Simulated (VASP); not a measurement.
The system is SrFeO3.

```
Sr Fe O
1.0
     3.82881    0.00000    0.00000
     0.00000    3.82881    0.00000
     0.00000    0.00000    3.82881
Sr Fe O
1 1 3
Direct
  0.00000 0.00000 0.00000
  0.50000 0.50000 0.50000
  0.50000 0.50000 0.00000
  0.50000 0.00000 0.50000
  0.00000 0.50000 0.50000
```

The cell is a database's computed one.

Base run:

```yaml
Program: VASP 6.6.1
Functional: PBEsol
Potentials_or_basis: VASP PAW PBE potentials, release 64 (Sr_sv, Fe, O)
Cutoff: 520 eV
k_mesh: 5 × 5 × 5
Occupations: fermi-dirac, width 0.05 eV
Spin: collinear spin, ferromagnetic start
Starting_moments: "[0.0, 3.0, 0.0, 0.0, 0.0] μB"
Hubbard_terms: Fe d U = 6 eV
```

Its results: band gap on the k mesh none (metal or under the smearing width); pressure 2.3 GPa; net moment 4.35 μB per cell; site moments Sr +0.00; Fe +4.04; O +0.09 μB.

**Question.** The run is repeated on the same cell with these changes: hubbard terms from Fe d U = 6 eV to Fe d U = 4 eV. What comes out?

**Answer.** Band gap on the k mesh none (metal or under the smearing width); pressure 0.6 GPa; net moment 4.05 μB per cell; site moments Sr +0.01; Fe +3.72; O +0.08 μB.

Caveats: the PAW data sets were made with another functional, which shifts forces and pressure a little; a cell with one magnetic atom can't hold antiferromagnetic order, which such compounds often take.

Two timed runs behind this (PBEsol+U single point; inputs of 5 atoms) took 18 s of wall time each, on one MPI rank of Intel Xeon 6975P-C (Granite Rapids). Launch command: `mpirun -np 1 vasp_std > vasp.out`. The hosts were shared with other jobs.
